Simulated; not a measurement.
BeSe, one cell by several methods

```
CELL_PARAMETERS angstrom
-0.05070 2.50965 2.50965
2.50965 -0.05070 2.50965
2.50965 2.50965 -0.05070
ATOMIC_POSITIONS crystal
Be 0.00000 0.00000 0.00000
Se 0.75000 0.75000 0.75000
```

Atom numbers follow the list: Be1, Se2.

The cell is COD entry 9008837, as deposited and not checked against the literature; nothing was relaxed. It differs from other determinations. The listed cell was then made from it by scaling, straining or moving an atom.

Methods: DFT, LDA, PAW with the program's default frozen-core files, scalar-relativistic; DFT, LDA, all-electron LAPW, scalar-relativistic.

For PAW: a Γ-centred 10×10×10 k mesh, Fermi–Dirac smearing of 0.02 eV, cutoff 420 eV, no spin polarisation; the PAW files were made with PBE, and the program remakes their frozen cores for this functional. LAPW targets a basis error of 1 meV/atom. The runs share mesh, smearing and spin set-up. Plane-wave (PAW) pressures include the program's estimate of the Pulay term.

Stress and pressure are positive in compression.

The change that made this cell: equal xy, yz and zx engineering shear strains of -2 %.

PAW results:

| quantity | PAW |
| --- | --- |
| pressure (GPa) | 0.72 |
| stress yz (GPa) | 1.83 |
| stress xz (GPa) | 1.83 |
| stress xy (GPa) | 1.83 |
| force on Be1, x (eV/Å) | 0.120 |
| force on Se2, x (eV/Å) | -0.120 |
| band gap (eV) | 2.306 |

Q: What does LAPW (all electrons) give for the same quantities?

A: 
| quantity | LAPW |
| --- | --- |
| pressure (GPa) | 0.72 |
| stress yz (GPa) | 1.83 |
| stress xz (GPa) | 1.83 |
| stress xy (GPa) | 1.83 |
| force on Be1, x (eV/Å) | 0.120 |
| force on Se2, x (eV/Å) | -0.120 |
| band gap (eV) | 2.305 |

Cost: of two timed runs behind this (inputs of 2 atoms), the shorter took 3.9 s of wall time and the longer 17 s, on one thread of Arm Neoverse V2. Launch command: `dft run input.yaml --threads 1 --pin off --max-ram 3072MiB --backend cpu --events-out ev --progress --plain --runs-dir out`. The hosts were shared with other jobs. The program was a development build.
